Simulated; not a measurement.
**TlSbTe2: response to strain**

TlSbTe2 is deformed so: equal xx and yy strain of +2 %. What stress and forces result, by LAPW, PAW and all-electron datasets made for the crystal?

Computed with an electronic-structure code (DFT PBEsol, scalar-relativistic, unless a step's input says otherwise).

**1. The structure to begin with**

Symmetry: R-3m, No. 166, trigonal system. The conventional cell has a = 4.425 Å, b = 4.425 Å, c = 23.303 Å, α = 90.00°, β = 90.00°, γ = 120.00°. Tl (site symmetry -3m) is surrounded by 6 Te at 3.31 Å. Sb (site symmetry -3m) is surrounded by 6 Te at 3.11 Å. Around Te (site symmetry 3m) lie 3 Sb at 3.11 Å and 3 Tl at 3.31 Å.

Structure file:

```cif
data_structure
_symmetry_space_group_name_H-M 'P 1'
_symmetry_Int_Tables_number 1
_cell_length_a 8.1770
_cell_length_b 8.1770
_cell_length_c 8.1770
_cell_angle_alpha 31.397
_cell_angle_beta 31.397
_cell_angle_gamma 31.397
_cell_volume 131.72
loop_
_atom_site_label
_atom_site_type_symbol
_atom_site_fract_x
_atom_site_fract_y
_atom_site_fract_z
_atom_site_occupancy
Tl1 Tl 0.00000 0.00000 0.00000 1
Sb1 Sb 0.50000 0.50000 0.50000 1
Te1 Te 0.24300 0.24300 0.24300 1
Te2 Te 0.75700 0.75700 0.75700 1
```

Atoms are numbered in the order of the input: Tl1, Sb2, Te3, Te4.

**2. The deformed structure**

Space group R-3m before, R-3m after.

**3. LAPW, all electrons**

The input, input.yaml:

```yaml
crystal:
  lattice:
    - [2.2567494674, 1.3029349125, 7.76767]
    - [-2.2567494674, 1.3029349125, 7.76767]
    - [0.0, -2.605869825, 7.76767]
  atoms:
    - { symbol: Tl, position: [0.0, 0.0, 0.0] }
    - { symbol: Sb, position: [0.5, 0.5, 0.5] }
    - { symbol: Te, position: [0.243, 0.243, 0.243] }
    - { symbol: Te, position: [0.757, 0.757, 0.757] }
kpoints:
  mp_grid: { grid: [9, 9, 9] }
  band_path:
    path:
      - [0.0, 0.0, 0.0]
      - [0.5, 0.5, 0.5]
      - [0.8145759329, 0.1854240671, 0.5]
      - [0.5, -0.1854240671, 0.1854240671]
      - [0.5, 0.0, 0.0]
      - [0.0, 0.0, 0.0]
      - [0.3427120335, -0.3427120335, 0.0]
      - [0.6572879664, 0.0, 0.3427120336]
      - [0.5, 0.0, 0.5]
    npoints: 5
scf:
  occupations: { method: fermi_dirac, width: 0.05 }
hamiltonian:
  xc: pbesol
  pseudopotentials: { kind: all_electron, lapw: { basis_error: 0.001 } }
output:
  forces: true
  stress: true
  eigenvalues: true
```

Started as:

```sh
$ dft run input.yaml --threads 1 --pin off --max-ram 4096MiB --backend cpu --events-out ev --progress --plain --runs-dir out
```

The log of the run:

```text
LAPW: plane waves up to 6.914 Å⁻¹, error target 1.0e-3 eV per atom; small_component_spin mean_spin; Sb in spheres of 1.587 Å, 23 of its electrons in bands, Dirac shells []; Te in spheres of 1.568 Å, 24 of its electrons in bands, Dirac shells []; Tl in spheres of 1.645 Å, 35 of its electrons in bands, Dirac shells []
Engine: dft
Pseudopotentials: kind: all_electron
Pseudopotential: Tl, LAPW, valence charge 35, Koelling and Harmon's equation, gaussian nucleus
Pseudopotential: Sb, LAPW, valence charge 23, Koelling and Harmon's equation, gaussian nucleus
Pseudopotential: Te, LAPW, valence charge 24, Koelling and Harmon's equation, gaussian nucleus
Functional definition: PBEsol
  exchange = pbesol_x
  correlation = pbesol_c
Crystal: 4 atoms, lattice volume = 137.040 Å³
Basis set: ecut = 182.13009744556504 eV, 749 PW (Γ), FFT grids on a1−a3, a2−a3, a3, exchange–correlation at level 2
Bands: 64, of which v1, the nominal top of the filled ones, is band 53 counted from 1 (52 counted from 0)
Symmetry: 12 space group operations
Space group: R-3m (ITA 166), of the structure as read, at distance tolerance 5.2e-5 Å
k-points: 85 of 729
Non-local potential: Tl, projectors of the file, none
Non-local potential: Sb, projectors of the file, none
Non-local potential: Te, projectors of the file, none
Initial density: superposition of atomic densities (chi_scale 0.1, normalization cell, long waves kept (reshape's long-wave potential 0.50 eV rms))
Initial wavefunctions: plane waves of lowest kinetic energy (no species holds an atomic orbital)
Functional: x = pbesol(κ = 0.804, μ = 0.12345679012345678), c = pbesol(β = 0.046)
iter 1 solved again at ethr=5.91e-4 eV; its pass at ethr=1.00e-1 eV (dr2=6.26e-1 eV) is discarded
SCF iter   1: F=—  HF=-1096532.386513 eV  |F-HF|=—  |Δ(HF+E_count)|=         —  Δρ=1.33e-2  dr2=6.26e-1  ethr=5.91e-4  ⟨swp⟩=2.5  Hψ=33842  notcnv=0
preconditioner: auto → Resta (q_TF=auto, 2.614 Å⁻¹)  ε∞=3.2  [insulator: Δε(μ)=0.140 eV  Ē_g=11.661 eV  σ=0.050 eV  W_gap=0.60  n_scr=36 (ndim 8)  ℏωp=17.4 eV  f_vac=0.103  D(μ)=0.02/eV (n_scr^D=0)  ε∞_Penn≈3.2]
SCF iter   2: F=—  HF=-1096532.214292 eV  |F-HF|=—  |Δ(HF+E_count)|=   1.72e-1  Δρ=5.33e-3  dr2=7.62e-2  ethr=5.91e-4  ⟨swp⟩=2.3  Hψ=17039  notcnv=0
SCF iter   3: F=—  HF=-1096532.207242 eV  |F-HF|=—  |Δ(HF+E_count)|=   7.05e-3  Δρ=3.39e-3  dr2=2.87e-2  ethr=7.19e-5  ⟨swp⟩=2.0  Hψ=16120  notcnv=0
iter 4 solved again at ethr=1.07e-6 eV; its pass at ethr=2.71e-5 eV (dr2=1.13e-3 eV) is discarded
SCF iter   4: F=—  HF=-1096532.206992 eV  |F-HF|=—  |Δ(HF+E_count)|=   2.50e-4  Δρ=6.17e-4  dr2=1.13e-3  ethr=1.07e-6  ⟨swp⟩=2.0  Hψ=27131  notcnv=0
SCF iter   5: F=—  HF=-1096532.207010 eV  |F-HF|=—  |Δ(HF+E_count)|=   1.80e-5  Δρ=1.45e-4  dr2=7.54e-5  ethr=1.07e-6  ⟨swp⟩=2.2  Hψ=16086  notcnv=0
SCF iter   6: F=—  HF=-1096532.206977 eV  |F-HF|=—  |Δ(HF+E_count)|=   3.28e-5  Δρ=5.87e-5  dr2=6.54e-6  ethr=7.11e-8  ⟨swp⟩=2.2  Hψ=16089  notcnv=0
SCF iter   7: F=—  HF=-1096532.206979 eV  |F-HF|=—  |Δ(HF+E_count)|=   2.23e-6  Δρ=3.44e-5  dr2=2.36e-6  ethr=6.17e-9  ⟨swp⟩=3.0  Hψ=16343  notcnv=0
SCF iter   8: F=—  HF=-1096532.206981 eV  |F-HF|=—  |Δ(HF+E_count)|=   2.06e-6  Δρ=1.39e-5  dr2=5.05e-7  ethr=2.22e-9  ⟨swp⟩=3.0  Hψ=16565  notcnv=0
SCF iter   9: F=-1096532.206982 eV  HF=-1096532.206982 eV  |F-HF|=4.19e-9  |Δ(HF+E_count)|=   5.01e-7  Δρ=4.00e-6  dr2=4.98e-8  ethr=4.76e-10  ⟨swp⟩=3.0  Hψ=16682  notcnv=0
SCF 1 converged in 9 iterations: F = -1096532.206982 eV  dr2 = 4.98e-8
NSCF: frozen V_eff on 41 k-points
SCF converged after 9 iterations
Free energy (F): -1096532.206982 eV
Harris-Foulkes:  -1096532.206982 eV  (|F-HF|=4.19e-9)
Internal energy: -1096532.206675 eV  (E = F + TS)
E sigma→0 (E₀):  -1096532.206828 eV
Entropy (-TS):   -0.000306 eV (-0.077 meV/atom)
Fermi energy:    10.844335 eV
--- Per-component energies (eV) ---
  E_band       = -5133.620356
  E_kinetic    = 1208397.935300
  E_xc         = -24194.668969
  E_electrostatic = -2280735.473007  (all electrons and nuclei)
  E_smearing   = -0.000306  (= −TS)
  E_closure    = 0.000000  (closes the sum)
  E_atoms      = -1096517.292731  (free atoms, spherical and without spin; not in F)
  Σ components = -1096532.206982   (vs F -1096532.206982, Δ=0.00e0)
  Basis errors (estimates in eV, not in F): energy 3.5e-4 per atom: plane waves 3.3e-4 (1.8e-4 summed), levels above the bands 2.6e-66, relativity 4.9e-9, radial functions 2.6e-5, core shells 2.1e-8; eigenvalues (radial functions only) 3.7e-6; not estimated: angular momenta, meshes, grids; target (lapw.basis_error) 1.0e-3; muffin-tin radii Sb 1.587 Å, Te 1.568 Å, Tl 1.645 Å
--- Forces (eV/Å), atoms counted from 1 ---
  atom   1  Tl     0.00000000    -0.00000000     0.00000000
  atom   2  Sb    -0.00000000     0.00000000    -0.00000000
  atom   3  Te    -0.00000000    -0.00000000    -0.39271998
  atom   4  Te     0.00000000     0.00000000     0.39271998
  max |Σ_I F_I| component: 1.54e-30 eV/Å
--- Stress (GPa, compression-positive) ---
       -2.506145       0.000000       0.000000
        0.000000      -2.506145       0.000000
        0.000000       0.000000      -2.560299
  P = ⅓ Tr σ = -2.5242 GPa (-25.242 kbar)
--- Band table (eV; the first three rows and the last of 85) ---
  k-point 0: bands = ["-148.2612", "-148.2612", "-133.7872", "-115.5594", "-98.8851", "-98.8848", "-98.8815", "-98.8815", "-98.8805", "-98.8805", "-98.8804", "-98.3634", "-98.3634", "-98.3634", "-98.3634", "-98.3616", "-98.3616", "-86.8121", "-86.8121", "-86.8091", "-60.7481", "-60.7481", "-60.7374", "-25.7992", "-25.7992", "-25.7991", "-25.7991", "-25.7966", "-25.7966", "-25.7960", "-25.7960", "-25.7955", "-25.7953", "-18.7006", "-18.7006", "-18.6975", "-18.6952", "-18.6952", "-1.6167", "-0.3119", "-0.3119", "-0.2724", "-0.2599", "-0.2599", "-0.2067", "2.3455", "5.7039", "8.8073", "8.8073", "8.8234", "9.5896", "9.5896", "10.8268", "10.8420", "11.5032", "11.5032", "14.8550", "15.1642", "15.1642", "16.0061", "16.2171", "16.2171", "17.8395", "18.3189"]
  k-point 1: bands = ["-148.2612", "-148.2612", "-133.7872", "-115.5594", "-98.8851", "-98.8848", "-98.8815", "-98.8815", "-98.8805", "-98.8805", "-98.8804", "-98.3634", "-98.3634", "-98.3634", "-98.3634", "-98.3616", "-98.3616", "-86.8121", "-86.8121", "-86.8091", "-60.7481", "-60.7481", "-60.7374", "-25.7992", "-25.7992", "-25.7991", "-25.7991", "-25.7966", "-25.7966", "-25.7961", "-25.7960", "-25.7955", "-25.7953", "-18.7007", "-18.7004", "-18.6974", "-18.6954", "-18.6952", "-1.5228", "-0.4235", "-0.3075", "-0.2731", "-0.2675", "-0.2591", "-0.0416", "2.3638", "5.4470", "8.4117", "8.5922", "8.7569", "9.3969", "9.5288", "10.1712", "11.5185", "11.7582", "12.3722", "14.2844", "14.7781", "14.9933", "15.7551", "16.3943", "16.6102", "18.0585", "18.5987"]
  k-point 2: bands = ["-148.2612", "-148.2612", "-133.7872", "-115.5594", "-98.8851", "-98.8848", "-98.8815", "-98.8815", "-98.8805", "-98.8805", "-98.8804", "-98.3634", "-98.3634", "-98.3634", "-98.3634", "-98.3616", "-98.3616", "-86.8121", "-86.8121", "-86.8091", "-60.7481", "-60.7481", "-60.7374", "-25.7992", "-25.7992", "-25.7991", "-25.7989", "-25.7966", "-25.7964", "-25.7962", "-25.7959", "-25.7953", "-25.7951", "-18.7008", "-18.6997", "-18.6970", "-18.6959", "-18.6952", "-1.2575", "-0.5150", "-0.2993", "-0.2798", "-0.2546", "-0.2536", "0.1639", "2.3272", "5.0525", "7.2075", "8.1926", "8.5781", "9.3344", "9.4407", "10.1079", "11.8809", "12.2888", "12.3254", "14.5005", "14.7740", "14.9787", "15.2891", "16.8588", "17.4529", "17.4611", "18.4289"]
  k-point 84: bands = ["-148.2612", "-148.2612", "-133.7872", "-115.5594", "-98.8851", "-98.8848", "-98.8815", "-98.8815", "-98.8805", "-98.8805", "-98.8804", "-98.3634", "-98.3634", "-98.3634", "-98.3634", "-98.3616", "-98.3616", "-86.8121", "-86.8121", "-86.8091", "-60.7481", "-60.7481", "-60.7374", "-25.7992", "-25.7992", "-25.7991", "-25.7991", "-25.7966", "-25.7965", "-25.7961", "-25.7961", "-25.7954", "-25.7953", "-18.7007", "-18.7004", "-18.6974", "-18.6954", "-18.6952", "-1.4070", "-0.4858", "-0.3092", "-0.3074", "-0.2594", "-0.2591", "-0.2585", "2.9053", "4.9700", "8.0705", "8.5201", "8.7462", "9.6482", "10.0571", "10.4609", "11.5589", "11.6976", "11.7880", "14.2615", "14.6472", "14.6530", "15.7308", "16.4622", "16.7586", "17.5297", "18.5438"]
```

Wall time 2.6 min (1 thread of Arm Neoverse V1, shared host); peak memory 0.97 GiB.


**4. PAW on the default files**

The input, input.yaml:

```yaml
crystal:
  lattice:
    - [2.2567494674, 1.3029349125, 7.76767]
    - [-2.2567494674, 1.3029349125, 7.76767]
    - [0.0, -2.605869825, 7.76767]
  atoms:
    - { symbol: Tl, position: [0.0, 0.0, 0.0] }
    - { symbol: Sb, position: [0.5, 0.5, 0.5] }
    - { symbol: Te, position: [0.243, 0.243, 0.243] }
    - { symbol: Te, position: [0.757, 0.757, 0.757] }
kpoints:
  mp_grid: { grid: [9, 9, 9] }
scf:
  occupations: { method: fermi_dirac, width: 0.05 }
hamiltonian:
  xc: pbesol
  pseudopotentials: { kind: paw }
output:
  forces: true
  stress: true
  eigenvalues: true
  efg: { contact_densities: true }
```

Started as:

```sh
$ dft run input.yaml --threads 1 --pin off --max-ram 4096MiB --backend cpu --events-out ev --progress --plain --runs-dir out
```

The log of the run:

```text
basis.fft_grid_basis auto: the FFT boxes are laid along the combinations [[1, 0, -1], [0, 1, -1], [0, 0, 1]] of the cell's own vectors, 4.513, 4.513 and 8.193 Å long. The dense box has 32×32×60 points. Along the cell's own vectors, as sized, it would have 60×60×60, 3.52 times as many. Of the 12 symmetry operations that the crystal satisfies within crystal.symmetry.tolerance (time reversal apart; of a slab, those that keep its plane) the dense box along the cell's own vectors carries 12, and the one as laid loses 8 of those. basis.fft_grid_basis: typed keeps the cell's own vectors: state it where this run's energies or levels are differenced outside the engine with another run's, or held beside a run that keeps those vectors.
Sb, Te, Tl: output.efg is read without spin–orbit coupling, which moves field gradients at and beside such atoms by some per cent and up to a factor of two; PAW files take it under magnetization.noncollinear and magnetization.spin_orbit
[... 1 set-up line as earlier in the session ...]
Pseudopotentials: kind: paw
Pseudopotential: Tl, paw, valence charge 13, recommended cutoff 420 eV (normal)
Pseudopotential: Sb, paw, valence charge 15, recommended cutoff 420 eV (normal)
Pseudopotential: Te, paw, valence charge 16, recommended cutoff 420 eV (normal)
[... 3 set-up lines as earlier in the session ...]
Crystal: 4 atoms, lattice volume = 137.040 Å³
Basis set: ecut = 420 eV, 2707 PW (Γ), FFT grids on a1−a3, a2−a3, a3, exchange–correlation on 64×64×120 points (8 copies of the dense FFT grid, shifted against one another)
Bands: 36, of which v1, the nominal top of the filled ones, is band 30 counted from 1 (29 counted from 0)
[... 2 set-up lines as earlier in the session ...]
k-points: 85 of 729
Non-local potential: Tl, projectors of the file, l = 0: 2, l = 1: 2, l = 2: 2, l = 3: 1
Non-local potential: Sb, projectors of the file, l = 0: 2, l = 1: 2, l = 2: 2, l = 3: 2
Non-local potential: Te, projectors of the file, l = 0: 2, l = 1: 2, l = 2: 2, l = 3: 2
PAW form: soft (Blöchl's): semilocal exchange-correlation on the pseudo side does not see the compensation charge
PAW frozen core: Tl, regenerated for the run's functional, and the local potential with it (the file was generated under x = pbe(κ = 0.804, μ = 0.2195149727645171), c = pbe(β = 0.06672455060314922))
PAW frozen core: Sb, regenerated for the run's functional, and the local potential with it (the file was generated under x = pbe(κ = 0.804, μ = 0.2195149727645171), c = pbe(β = 0.06672455060314922))
PAW frozen core: Te, regenerated for the run's functional, and the local potential with it (the file was generated under x = pbe(κ = 0.804, μ = 0.2195149727645171), c = pbe(β = 0.06672455060314922))
PAW one-centre angular grid: Tl, 590 points (default); XC on 64 Gauss nodes
PAW one-centre angular grid: Sb, 590 points (default); XC on 64 Gauss nodes
PAW one-centre angular grid: Te, 590 points (default); XC on 64 Gauss nodes
Initial density: superposition of atomic densities (neutral atoms: chi_scale 0, normalization atom), corrected by the library's trained network
Initial wavefunctions: pseudopotential atomic-orbital guess
[... 1 set-up line as earlier in the session ...]
SCF iter   1: F=—  HF=-31507.515125 eV  |F-HF|=—  |Δ(HF+E_count)|=         —  Δρ=2.32e-3  dr2=9.97e-3  ethr=1.77e-3  ⟨swp⟩=8.2  Hψ=13382  notcnv=0
preconditioner: auto → Resta (q_TF=auto, 2.377 Å⁻¹)  ε∞=4.1  [insulator: Δε(μ)=0.301 eV  Ē_g=9.844 eV  σ=0.050 eV  W_gap=0.55  n_scr=28 (ndim 8)  ℏωp=17.4 eV  f_vac=0.025  D(μ)=0.04/eV (n_scr^D=0)  ε∞_Penn≈4.1]
SCF iter   2: F=—  HF=-31507.507941 eV  |F-HF|=—  |Δ(HF+E_count)|=   7.18e-3  Δρ=1.08e-3  dr2=1.54e-3  ethr=1.66e-5  ⟨swp⟩=2.0  Hψ=5168  notcnv=0  defer=13
SCF iter   3: F=—  HF=-31507.507634 eV  |F-HF|=—  |Δ(HF+E_count)|=   3.07e-4  Δρ=2.47e-4  dr2=9.05e-5  ethr=2.57e-6  ⟨swp⟩=3.0  Hψ=5544  notcnv=0  defer=13
SCF iter   4: F=—  HF=-31507.507638 eV  |F-HF|=—  |Δ(HF+E_count)|=   4.30e-6  Δρ=1.21e-4  dr2=2.44e-5  ethr=1.51e-7  ⟨swp⟩=2.9  Hψ=6401  notcnv=0  defer=13
SCF iter   5: F=—  HF=-31507.507648 eV  |F-HF|=—  |Δ(HF+E_count)|=   9.18e-6  Δρ=1.93e-5  dr2=1.07e-6  ethr=4.06e-8  ⟨swp⟩=2.0  Hψ=3614  notcnv=0  defer=13
SCF iter   6: F=—  HF=-31507.507648 eV  |F-HF|=—  |Δ(HF+E_count)|=   2.11e-7  Δρ=7.88e-6  dr2=1.78e-7  ethr=1.79e-9  ⟨swp⟩=2.2  Hψ=4896  notcnv=0  defer=13
SCF iter   7: F=-31507.507648 eV  HF=-31507.507648 eV  |F-HF|=5.02e-9  |Δ(HF+E_count)|=   4.01e-8  Δρ=2.23e-6  dr2=6.45e-9  ethr=1.67e-10  ⟨swp⟩=7.8  Hψ=12658  notcnv=0
SCF 1 converged in 7 iterations: F = -31507.507648 eV  dr2 = 6.45e-9
SCF converged after 7 iterations
Free energy (F): -31507.507648 eV
Harris-Foulkes:  -31507.507648 eV  (|F-HF|=5.02e-9)
Internal energy: -31507.507342 eV  (E = F + TS)
E sigma→0 (E₀):  -31507.507495 eV
Entropy (-TS):   -0.000306 eV (-0.076 meV/atom)
Fermi energy:    8.178871 eV
--- Per-component energies (eV) ---
  E_band       = -751.870415
  E_kinetic    = 898.178337
  E_local      = -5332.617889  (includes V_loc(G=0)·N_el)
  E_nonlocal   = 66.537012
  E_hartree    = 2792.439127
  E_xc         = -611.904521
  E_vxc        = -445.417193  (∫ρ·V_xc dr)
  E_paw        = -23683.729407  (= ΣΔE_a)
  E_vpaw       = -1523.428654  (= ΣTr[D̂ρ^β])
  E_aug_tail   = -0.000357  (compensation charges beyond the density's cutoff)
  E_ewald      = -5637.529397
  E_core_change = 1.119752  (= ΣΔE_core)
  E_smearing   = -0.000306  (= −TS)
  E_closure    = 0.000000  (closes the sum)
  Σ components = -31507.507648   (vs F -31507.507648, Δ=0.00e0)
--- Forces (eV/Å), atoms counted from 1 ---
  atom   1  Tl    -0.00000000     0.00000000    -0.00000000
  atom   2  Sb    -0.00000000     0.00000000     0.00000000
  atom   3  Te     0.00000000    -0.00000000    -0.39416379
  atom   4  Te    -0.00000000     0.00000000     0.39416379
  max |Σ_I F_I| component: 5.55e-17 eV/Å
--- Stress (GPa, compression-positive) ---
       -2.518461       0.000000       0.000000
        0.000000      -2.518461       0.000000
        0.000000       0.000000      -2.572096
  P = ⅓ Tr σ = -2.5363 GPa (-25.363 kbar)
--- PAW observables at the nuclei: V_zz in 10²¹ V/m², potentials from the cell's mean, atoms counted from 1 ---
  atom   1  Tl V_zz =    -4.051488   η = 0.0000   by run symmetry: allowed
            electrostatic potential = -17131.332642 V   contact ρ = 15264731.972811 e/Å³
  atom   2  Sb V_zz =    -1.311434   η = 0.0000   by run symmetry: allowed
            electrostatic potential = -8407.413453 V   contact ρ = 1348255.376085 e/Å³
  atom   3  Te V_zz =    -0.573385   η = 0.0000   by run symmetry: allowed
            electrostatic potential = -8647.658210 V   contact ρ = 1466669.289179 e/Å³
  atom   4  Te V_zz =    -0.573385   η = 0.0000   by run symmetry: allowed
            electrostatic potential = -8647.658210 V   contact ρ = 1466669.289179 e/Å³
--- Band table (eV; the first three rows and the last of 85) ---
  k-point 0: bands = ["-28.4702", "-28.4702", "-28.4701", "-28.4701", "-28.4677", "-28.4677", "-28.4671", "-28.4671", "-28.4665", "-28.4663", "-21.3677", "-21.3677", "-21.3642", "-21.3618", "-21.3618", "-4.2820", "-2.9758", "-2.9758", "-2.9354", "-2.9234", "-2.9234", "-2.8718", "-0.3202", "3.0375", "6.1430", "6.1430", "6.1590", "6.9248", "6.9248", "8.1602", "8.1776", "8.8388", "8.8388", "12.1906", "12.4995", "12.4995"]
  k-point 1: bands = ["-28.4702", "-28.4702", "-28.4702", "-28.4701", "-28.4677", "-28.4677", "-28.4672", "-28.4671", "-28.4665", "-28.4663", "-21.3677", "-21.3674", "-21.3641", "-21.3620", "-21.3618", "-4.1881", "-3.0874", "-2.9713", "-2.9369", "-2.9305", "-2.9226", "-2.7062", "-0.3020", "2.7809", "5.7472", "5.9279", "6.0925", "6.7322", "6.8640", "7.5053", "8.8537", "9.0938", "9.7073", "11.6197", "12.1134", "12.3287"]
  k-point 2: bands = ["-28.4702", "-28.4702", "-28.4701", "-28.4700", "-28.4677", "-28.4676", "-28.4673", "-28.4670", "-28.4663", "-28.4661", "-21.3678", "-21.3668", "-21.3637", "-21.3626", "-21.3619", "-3.9227", "-3.1790", "-2.9628", "-2.9436", "-2.9176", "-2.9174", "-2.5008", "-0.3386", "2.3868", "4.5431", "5.5283", "5.9136", "6.6696", "6.7755", "7.4422", "9.2165", "9.6242", "9.6603", "11.8354", "12.1093", "12.3135"]
  k-point 84: bands = ["-28.4702", "-28.4702", "-28.4702", "-28.4701", "-28.4677", "-28.4676", "-28.4672", "-28.4672", "-28.4664", "-28.4663", "-21.3677", "-21.3674", "-21.3641", "-21.3620", "-21.3618", "-4.0723", "-3.1507", "-2.9731", "-2.9712", "-2.9227", "-2.9226", "-2.9217", "0.2392", "2.3045", "5.4061", "5.8558", "6.0816", "6.9834", "7.3910", "7.7958", "8.8945", "9.0329", "9.1236", "11.5966", "11.9826", "11.9883"]
```

Run time: 32 s. Hardware: 1 thread of Arm Neoverse V1, shared host; peak memory 0.63 GiB.


[end of part 1 of 2]
